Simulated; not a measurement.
Calculated 17O NMR of the central transition for CsMgPO₄

Cell: a COD entry, its atoms then relaxed with PBE in this cell.

Space group P2_1/c (No. 14); a = 5.5034, b = 8.9550, c = 10.9927 Å, β = 119.35°.

```
site  Wyckoff  site symmetry       x       y       z
  Cs       4e              1  0.5428  0.9969  0.7902
  Mg       4e              1  0.1604  0.8182  0.4198
   P       4e              1  0.8246  0.7036  0.0850
 O13       4e              1  0.5287  0.7620  0.9793
 O17       4e              1  0.8980  0.7579  0.2327
 O21       4e              1  0.0370  0.7671  0.0436
 O25       4e              1  0.8308  0.5317  0.0829
```

One atom of each set is listed.

Computed with an electronic-structure code: DFT, PBE, plane waves and PAW, scalar-relativistic, 420 eV cutoff, Γ-centred 4×3×2 k-points, Fermi–Dirac smearing 0.02 eV.

17O has I = 5/2 and Q = -25.58 mb (Pyykkö 2018); at 14.1 T its Larmor frequency is ν₀ = 81.4 MHz. Only the quadrupole interaction is simulated: positions count from each site's isotropic chemical shift, and J coupling is left out, as are shift anisotropy and dipolar coupling, which fast spinning averages.

(1) Give C_Q, η, the quadrupolar product P_Q = |C_Q|(1 + η²/3)^½, the second-order isotropic shift and the breadth of the pattern (fast magic-angle spinning) for each O site.

## Answers

(1) 

| site | first shell | C_Q (MHz) | η | P_Q (MHz) | δ_QIS (ppm) | breadth (kHz) |
| --- | --- | --- | --- | --- | --- | --- |
| O13 | 1 P at 1.56 Å, 1 Mg at 1.94 Å, angle 132°; also 1 Cs at 2.98 Å | -5.49 | 0.08 | 5.50 | -27.3 | 4.88 |
| O17 | 1 P at 1.55 Å, 1 Mg at 1.92 Å, angle 152°; also 2 Cs at 3.19–3.26 Å | -5.65 | 0.10 | 5.66 | -29.0 | 5.21 |
| O21 | 1 P at 1.55 Å, 1 Mg at 1.95 Å, angle 129°; also 1 Cs at 3.00 Å | -5.40 | 0.08 | 5.41 | -26.5 | 4.73 |
| O25 | 1 P at 1.54 Å, 1 Mg at 1.91 Å, angle 180° | -5.72 | 0.02 | 5.72 | -29.6 | 5.20 |

δ_QIS = −(ν_Q²/30ν₀²)[I(I+1) − 3/4](1 + η²/3) × 10⁶ ppm with ν_Q = 3|C_Q|/[2I(2I−1)]; it falls as 1/B₀² in ppm, and the breadth as 1/B₀ in kHz.

At O13, O17 and O21 V_zz points along the shorter of its two bonds, to P (within 5°) in each case. At O25 V_zz points along the line of its two bonds (within 1°).

The database positions were far from equilibrium, so the relaxed structure may not be the compound's real one.

The relaxation (8 steps) took 3.5 min of wall time (3.5 min of CPU time) and 1.2 GiB at its peak, on 1 thread of Intel Xeon 6975P-C (Granite Rapids) (x86_64; 16 cores open to the job, memory cap 3.0 GiB, no GPU), a shared host with a load of 0.4 a core.
